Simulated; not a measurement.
AgI: the effect of functional

AgI:

```
I Ag
1.0
     0.00000    3.21478    3.21478
     3.21478    0.00000    3.21478
     3.21478    3.21478    0.00000
I Ag
1 1
Direct
  0.75000 0.75000 0.75000
  0.00000 0.00000 0.00000
```

Measurements of this composition are mostly on another form, of space group No. 229.

The cell isn't the ideal one: volume scaled by 0.98.

Alike in all runs:

```yaml
Program: an electronic-structure code
Task: single point
Potentials_or_basis: all-electron LAPW, scalar-relativistic
Cutoff: 255 eV (chosen from the basis error)
Basis_error_allowed: 0.001 eV/atom
k_mesh: 7 × 7 × 7
Occupations: fermi-dirac, width 0.05 eV
Spin: no spin polarisation
```

| functional | gap on the mesh (eV) | pressure (GPa) |
| --- | --- | --- |
| LDA | 1.05 | -1.4 |
| PBEsol | 1.20 | 0.4 |
| r2SCAN | ? | ? |

Problem. What does the run with functional r2SCAN give?

Solution. gap on the mesh 1.83 eV; pressure 2.3 GPa.

Caveats: spin-orbit coupling is left out, which moves the levels of the heavy elements.

Runs at the PBE level aren't shown here.

Wall-clock times with 2 atoms in the input: PBEsol single point, 12 s; LDA single point, 16 s; r2SCAN single point, 21 s. They ran on one thread of Intel Xeon at 2.7 GHz. This isn't a like-for-like benchmark. The hosts were shared, so the times are rough. The program was a development build.
